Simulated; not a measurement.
## VSe2 under changes of volume

One of the cells (19.931 Å³/atom); the others are scaled copies at fixed shape and fractional positions:

```
Se V
1.0
     3.35500    0.00000    0.00000
    -1.67750    2.90552    0.00000
     0.00000    0.00000    6.13400
Se V
2 1
Direct
  0.66667 0.33333 0.75000
  0.33333 0.66667 0.25000
  0.00000 0.00000 0.00000
```

* Program: an electronic-structure code
* Functional: LDA
* Potentials or basis: all-electron LAPW, scalar-relativistic
* Cutoff: 270 eV (chosen from the basis error)
* Basis error allowed: 0.002 eV/atom
* k mesh: 9 × 9 × 5
* Occupations: fermi-dirac, width 0.05 eV
* Spin: collinear spin, ferromagnetic start
* Starting moments: [0.0, 0.0, 2.0] μB

```csv
volume (Å³/atom),energy over the lowest point (meV/atom),pressure (GPa),moment (μB per cell),largest force (eV/Å)
18.736,0.14,1.3,0.00,0.660
19.134,0.00,-1.0,0.00,0.393
19.533,?,?,?,?
19.931,15.66,-5.0,0.00,0.085
20.330,28.90,-6.3,0.45,0.295
20.729,45.83,-7.7,0.54,0.494
21.127,66.25,-8.9,0.60,0.678
```

**Question.** What does the run at 19.533 Å³/atom give?

**Answer.** Energy over the lowest point 5.42 meV/atom; pressure -3.1 GPa; moment 0.00 μB per cell; largest force 0.145 eV/Å.

Worked out: A Birch-Murnaghan fit of order 3 (a polynomial in V^(-2/3)) to the other rows has its minimum at 18.92 Å³/atom with B0 = V·E''(V) = 104 GPa and B' = 5.2 at fixed shape and positions, which overstates the stiffness. It gives 5.57 meV/atom at 19.533 Å³/atom, against the run's 5.42, and -dE/dV = -3.1 GPa, against -3.1. The moment follows no smooth curve through the other rows.

Energies are extrapolated to zero smearing.

Caveats: the starting moments weren't kept (some runs).

Time and hardware: 7 timed runs behind this (LDA single point; inputs of 3 atoms) needed 16 to 20 s of wall time each (median 18 s), on 4 threads of Arm Neoverse V2. Launch command: `dft run input.yaml --threads 4 --pin off --max-ram 12288MiB --backend cpu --events-out ev --progress --plain --runs-dir out`. The hosts were shared with other jobs. The program was a development build.
